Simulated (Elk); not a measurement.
GdSe (Fm-3m); U = 6.6, J = 0.6 eV on Gd f.

```xyz
2
Lattice="0.0000 2.8855 2.8855 2.8855 0.0000 2.8855 2.8855 2.8855 0.0000" Properties=species:S:1:pos:R:3 pbc="T T T"
Gd    0.0000    0.0000    0.0000
Se    2.8855    2.8855    2.8855
```

The source of the geometry is a structure as deposited in COD; atoms and cell stay fixed.

Functional, mesh and filling: PBE, 10×10×10 k mesh, Fermi–Dirac smearing of 0.03 eV. Elk is version 11.2.3 with local patches, all-electron APW+lo. Site moments are integrated in spheres about the atoms. Seed fields start moments on Gd1↑. DFT+U: U = 6.6 eV, J = 0.6 eV on Gd f.

The self-consistent cycle went as follows.

| loop | E − E(final) (meV) | RMS change of the potential (Ha) | |moment| (μB) |
| --- | --- | --- | --- |
| 1 | 815.44 | – | 6.3174 |
| 2 | -2206.90 | 1.9e+00 | 7.1536 |
| 3 | 372698.73 | 1.9e+00 | 7.1949 |
| 4 | -259580.30 | 2.0e+00 | 5.9025 |
| 5 | 47998.85 | 1.8e+00 | 6.1979 |
| 6 | 1953971.40 | 1.8e+00 | 6.0068 |
| 7 | -3782690.09 | 5.7e+00 | 0.0000 |
| 8 | 2365837.98 | 4.4e+00 | 0.2268 |
| 9 | -568304.49 | 1.4e+00 | 3.8470 |
| 10 | 191009.67 | 6.8e-01 | 6.6208 |
| 11 | 169077.96 | 3.9e-01 | 7.1339 |
| 12 | 97579.51 | 1.7e-01 | 7.2353 |
| 13 | 49274.89 | 6.1e-02 | 7.2628 |
| 14 | 16321.03 | 1.2e-02 | 7.2667 |
| 15 | 1407.08 | 2.3e-03 | 7.2661 |
| 16 | 9.17 | 1.3e-03 | 7.2650 |
| 17 | 143.76 | 1.9e-04 | 7.2639 |
| 18 | 194.81 | 1.2e-04 | 7.2635 |
| 19 | 19.31 | 1.5e-05 | 7.2629 |
| 20 | 11.79 | 7.6e-06 | 7.2627 |
| 21 | -0.78 | 3.4e-06 | 7.2625 |
| 22 | -0.91 | 1.0e-06 | 7.2624 |
| 23 | -0.54 | 7.6e-07 | 7.2623 |
| 24 | -0.43 | 2.3e-07 | 7.2623 |
| 25 | -0.07 | 4.9e-08 | 7.2623 |
| 26 | -0.05 | 2.4e-08 | 7.2623 |
| 27 | 0.00 | – | 7.2623 |

Site moments (μB): Gd1 7.14, Se2 -0.04. Cell moment 7.26 μB.

Elk makes no search for lower states. Spin–orbit coupling is left out although heavy atoms are present. With open f shells a run can end in a state that isn't the lowest. None of this fixes the real material's magnetic order: only patterns that fit the cell were computed, at zero temperature, with a functional that can overstate moments.

Cost: the Elk run behind this (2 atoms in its input) took 1.7 min (wall time) on one thread of Arm Neoverse V2. Command: `OMP_NUM_THREADS=1 elk`. The host was shared with other jobs, which can slow a run.
